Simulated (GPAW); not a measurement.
Al2Cu (Khatyrkite):

```
Cu Al
1.0
    -3.03350    3.03350    2.43850
     3.03350   -3.03350    2.43850
     3.03350    3.03350   -2.43850
Cu Al
2 4
Direct
  0.25000 0.25000 0.00000
  0.75000 0.75000 0.00000
  0.34190 0.15810 0.50000
  0.84190 0.34190 0.18380
  0.65810 0.84190 0.50000
  0.15810 0.65810 0.81620
```

| Property | Result |
| --- | --- |
| Program | GPAW 26.7.0 |
| Task | relaxation of cell and atoms |
| Functional | PBEsol |
| Dispersion | D3(BJ)+ATM |
| Potentials or basis | PAW data sets generated in the run's folder for this functional |
| Cutoff | 600 eV |
| Basis | pw |
| k mesh | 5 × 5 × 5 |
| Occupations | fermi-dirac, width 0.05 eV |
| Spin | no spin polarisation |

At the start: pressure -6.5 GPa; volume 14.96 Å³/atom.

Problem. How do energy, volume and symmetry change on relaxing?

Solution. Over 10 steps the energy falls by 23.8 meV/atom and the volume is 14.02 Å³/atom (-6.3 %); space group I4/mcm (No. 140, to 0.05 Å).

Step by step:
```csv
step,energy change (eV),largest force (eV/Å),pressure (GPa),volume (Å³)
1,0.0000,0.0995,-6.50,89.76
2,-0.0173,0.0869,-6.11,89.37
3,-0.1334,0.1431,0.86,83.74
4,-0.1358,0.0991,-0.07,84.37
5,-0.1368,0.0833,-0.12,84.40
6,-0.1411,0.0259,0.04,84.24
7,-0.1415,0.0270,0.17,84.15
8,-0.1420,0.0217,0.31,84.05
9,-0.1425,0.0134,0.33,84.04
10,-0.1430,0.0028,0.20,84.15
```

Final structure:
```
CELL_PARAMETERS angstrom
-2.99279 2.99279 2.34867
2.99279 -2.99279 2.34867
2.99279 2.99279 -2.34867
ATOMIC_POSITIONS crystal
Cu 0.25000 0.25000 0.00000
Cu 0.75000 0.75000 0.00000
Al 0.34169 0.15831 0.50000
Al 0.84169 0.34169 0.18339
Al 0.65831 0.84169 0.50000
Al 0.15831 0.65831 0.81661
```

Caveat: with this Cu data set, volumes or pressures lay over 1.5 % or 2 GPa off other programs in two to four cells of ten; the real-space grid changes only in steps as the cell moves; pairwise dispersion overbinds metals, which lowers pressure and volume.

Run time: the GPAW run behind this (6 atoms in its input) took 5.9 min of wall time on one thread of Arm Neoverse V2. The host was shared, so the time is rough.
